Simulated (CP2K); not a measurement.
**Ge2Mo under changes of volume**

One of the cells (15.041 Å³/atom); the others are scaled copies at fixed shape and fractional positions:

```xyz
3
Lattice="4.7187 0.0000 0.0000 2.3825 4.0730 0.0000 -3.5506 -2.0365 2.3477" Properties=species:S:1:pos:R:3 pbc="T T T"
Mo    0.0000    0.0000    0.0000
Ge    2.4025    1.3780    0.0000
Ge    4.6987    2.6950    0.0000
```

The cell comes from a database or a generator and needn't be the stable form of this composition.

| Item | Value |
| --- | --- |
| Program | CP2K 2026.2 |
| Functional | PBEsol |
| Potentials or basis | POTENTIAL_UZH Mo GTH-PBE-q14, Ge GTH-PBE-q4; TZVP-MOLOPT-PBE-GTH basis |
| Density cutoff | 6123 eV |
| k mesh | 11 × 11 × 11 |
| Occupations | fermi-dirac, width 0.05 eV |
| Spin | no spin polarisation |

```csv
volume (Å³/atom),energy over the lowest point (meV/atom),pressure (GPa),largest force (eV/Å)
14.138,55.81,16.5,0.283
14.439,29.63,11.6,0.212
14.740,12.20,7.2,0.146
15.041,2.59,3.2,0.085
15.341,0.00,-0.3,0.028
15.642,3.69,-3.5,0.026
15.943,?,?,?
```

Task: What does the run at 15.943 Å³/atom give?

Result: Energy over the lowest point 12.99 meV/atom; pressure -6.3 GPa; largest force 0.076 eV/Å.

Worked out: A Birch-Murnaghan fit of order 3 (a polynomial in V^(-2/3)) to the other rows has its minimum at 15.31 Å³/atom with B0 = V·E''(V) = 172 GPa and B' = 4.5 at fixed shape and positions, which overstates the stiffness. It gives 13.03 meV/atom at 15.943 Å³/atom, against the run's 12.99, and -dE/dV = -6.4 GPa, against -6.3.

Energies are extrapolated to zero smearing.

Caveats: the potentials were made for another functional, which shifts forces and pressure; the basis of atomic orbitals isn't converged, which shifts pressures, moduli and gaps.

Time and hardware: 7 timed runs behind this (PBEsol single point; inputs of 3 atoms) needed 98 s to 2.2 min of wall time each (median 1.8 min), on one thread of Arm Neoverse V1. Launch command: `OMP_NUM_THREADS=1 cp2k.psmp -i ge2mo_eos.inp -o ge2mo_eos.out`. The hosts were shared with other jobs, which can slow a run.
